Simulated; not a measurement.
**SiO$_{2}$: moving O off its site**

SiO$_{2}$, P3_221, a = 4.915 Å, c = 5.422 Å. The program: PBE+D3(BJ), PAW, 420 eV, Γ-centred 6×6×4 mesh on 9 atoms, Gaussian smearing 0.05 eV; no spin polarisation.

```
Si O
1.0
     4.91528    0.00000    0.00000
    -2.45764    4.25676    0.00000
     0.00000    0.00000    5.42209
Si O
3 6
Direct
  0.46612 0.00000 0.66667
  0.00000 0.46612 0.33333
  0.53388 0.53388 0.00000
  0.27398 0.41015 0.22023
  0.58985 0.86384 0.88690
  0.13616 0.72602 0.55356
  0.41015 0.27398 0.77977
  0.86384 0.58985 0.11310
  0.72602 0.13616 0.44644
```

Atom 4 (O) moves by x along the unit vector (-0.914, 0.147, 0.378), with its periodic images; all else is held. y is the free energy of the cell over the start, F the force along the path summed over the moved atoms.

| x (Å) | y (meV) | F (eV/Å) |
| --- | --- | --- |
| -0.2000 | ? | ? |
| -0.1333 | 412.7 | 6.06 |
| -0.0667 | 106.1 | 3.13 |
| 0.0000 | 0.0 | 0.00 |
| 0.0333 | 28.2 | -1.72 |
| 0.0667 | 116.4 | -3.60 |
| 0.1000 | 270.3 | -5.68 |
| 0.1333 | 498.0 | -8.04 |
| 0.1667 | 810.4 | -10.73 |
| 0.2000 | 1218.1 | -13.83 |

Q: Fit y = c2 x² + c3 x³ + c4 x⁴ to the energies of the other rows, give the force constant, and predict energy and force of the missing row.

A: Least squares on the rows shown. y = 24659 x² + 17993 x³ + 54737 x⁴. The force constant is 2 c2 = 49.3 eV/Å² (for all images moving together, not for a lone atom). The force −dy/dx at the missing row is 9.46 eV/Å (computed 9.02). At x = -0.2000 the fit asked for gives 930.0 meV. The run gave 915.2 meV, so the fit is 14.8 meV too high, 1.2 % of the span of the series, against an rms of 0.3 meV on the fitted rows. The row lies outside the fitted range. With a term in x⁵ added, a fit to the same known rows predicts 914.2 meV, so most of the miss is curvature that the known rows already hold.

Time and hardware: 10 of the runs behind this (PBE+D3(BJ) single point; inputs of 9 atoms) needed 2.5 to 11 s of wall time each (median 7 s), on 2 threads of Intel Xeon 6975P-C (Granite Rapids) or Intel Xeon Platinum 8488C (Sapphire Rapids). Launch command: `dft run input.yaml --threads 2 --pin off --max-ram 5120MiB --backend cpu --events-out ev --progress --plain --runs-dir out`. The hosts were shared with other jobs. The program was a development build.
